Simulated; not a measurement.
**Na₂PH₃O₅ — H-2 nuclear quadrupole resonance**

Cell: a computed structure from the Materials Project (it need not be an observed phase), taken as it stands.

Space group P-1 (No. 2); a = 5.6849, b = 5.7677, c = 8.0524 Å, α = 104.27°, β = 108.56°, γ = 101.69°.

| site | Wyckoff | site symmetry | x | y | z |
| --- | --- | --- | --- | --- | --- |
| Na1 | 2i | 1 | 0.4836 | 0.3341 | 0.7856 |
| Na3 | 2i | 1 | 0.2637 | 0.7226 | 0.5635 |
| H5 | 2i | 1 | 0.2502 | 0.1394 | 0.0602 |
| H7 | 2i | 1 | 0.1981 | 0.7139 | 0.8826 |
| H9 | 2i | 1 | 0.0579 | 0.4259 | 0.8447 |
| P | 2i | 1 | 0.1286 | 0.0868 | 0.2934 |
| O13 | 2i | 1 | 0.1928 | 0.2873 | 0.4792 |
| O15 | 2i | 1 | 0.8351 | 0.0120 | 0.1663 |
| O17 | 2i | 1 | 0.2200 | 0.8577 | 0.3101 |
| O19 | 2i | 1 | 0.2979 | 0.2307 | 0.1968 |
| O21 | 2i | 1 | 0.2301 | 0.5578 | 0.9027 |

One atom of each set is listed.

Method: Kohn–Sham DFT, PBE, plane waves and PAW, scalar-relativistic, 420 eV cutoff, Γ-centred 5×4×3 k-points, Fermi–Dirac smearing 0.02 eV.

H-2: I = 1, Q = 2.858 mb (year-2017 value). Static lattice, zero field.

Problem. Predict the zero-field H-2 lines of each site.

Solution. For I = 1 the lines are ν± = (3/4)|C_Q|(1 ± η/3) and ν₀ = |C_Q|η/2.

| site | atoms | V_zz (10²¹ V/m²) | C_Q (MHz) | η | line frequencies (MHz) |
| --- | --- | --- | --- | --- | --- |
| H5 | 2 | 2.51 | 0.173 | 0.12 | 0.0102, 0.125, 0.135 |
| H7 | 2 | 3.07 | 0.212 | 0.12 | 0.0130, 0.152, 0.165 |
| H9 | 2 | 3.20 | 0.221 | 0.13 | 0.0148, 0.158, 0.173 |

At H5, H7 and H9 V_zz points along its bond to O (within 2°) in each case.

The lattice is static: at room temperature water may turn and average the couplings of its hydrogen.

The run behind this (22 atoms in its input) took 38 s of wall time on one thread of Arm Neoverse V2. Launch command: `dft run input.yaml --threads 1 --pin off --max-ram 2560MiB --backend cpu --events-out ev --progress --plain --runs-dir out`. The host was shared with other jobs. The program was a development build.
